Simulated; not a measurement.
TePd:

```
Te Pd
1.0
     4.15210    0.00000    0.00000
    -2.07605    3.59582    0.00000
     0.00000    0.00000    5.67190
Te Pd
2 2
Direct
  0.66667 0.33333 0.75000
  0.33333 0.66667 0.25000
  0.00000 0.00000 0.50000
  0.00000 0.00000 0.00000
```

```yaml
Program: an electronic-structure code
Task: relaxation of cell and atoms
Functional: RPBE
Potentials_or_basis: built-in PAW
Cutoff: "420 eV (not typed: the program's choice for these potentials)"
k_mesh: 7 × 7 × 5
Occupations: fermi-dirac, width 0.05 eV
Spin: no spin polarisation
```

At the start: volume 21.17 Å³/atom.

Task: Where does the relaxation end?

Result: It ends after 7 steps and the volume is 22.67 Å³/atom (+7.1 %); space group P6_3/mmc (No. 194, to 0.05 Å).

Step by step:
| step | energy change (eV) | largest force (eV/Å) | volume (Å³) |
| --- | --- | --- | --- |
| 1 | 0.0000 | 0.0000 | 84.68 |
| 2 | -0.0160 | 0.0000 | 97.07 |
| 3 | -0.1220 | 0.0000 | 91.60 |
| 4 | -0.1246 | 0.0000 | 90.75 |
| 5 | -0.1262 | 0.0000 | 90.75 |
| 6 | -0.1262 | 0.0000 | 90.70 |
| 7 | -0.1262 | 0.0000 | 90.70 |

Final structure:
```yaml
crystal:
  lattice:
    - [4.24561, 0.00000, 0.00000]
    - [-2.12281, 3.67681, 0.00000]
    - [0.00000, 0.00000, 5.81011]
  atoms:
    - { symbol: Te, position: [0.66667, 0.33333, 0.75000] }
    - { symbol: Te, position: [0.33333, 0.66667, 0.25000] }
    - { symbol: Pd, position: [0.00000, 0.00000, 0.50000] }
    - { symbol: Pd, position: [0.00000, 0.00000, 0.00000] }
```

Caveat: the plane-wave basis is chosen anew once the cell has moved, so the energies of steps on either side of that aren't comparable; the PAW data sets come from PBE, with cores solved anew for the run's functional, which leaves a small shift of forces and pressure.

The RPBE cell relaxation behind this (4 atoms in its input) took 5.3 s of wall time on 2 threads of AMD EPYC 9R45 (Zen 5), with a peak memory of 0.46 GiB. Command: `dft run input.yaml --threads 2 --pin off --max-ram 5632MiB --backend cpu --events-out ev --progress --plain --runs-dir out`. The host was shared with other jobs. The program was a development build.
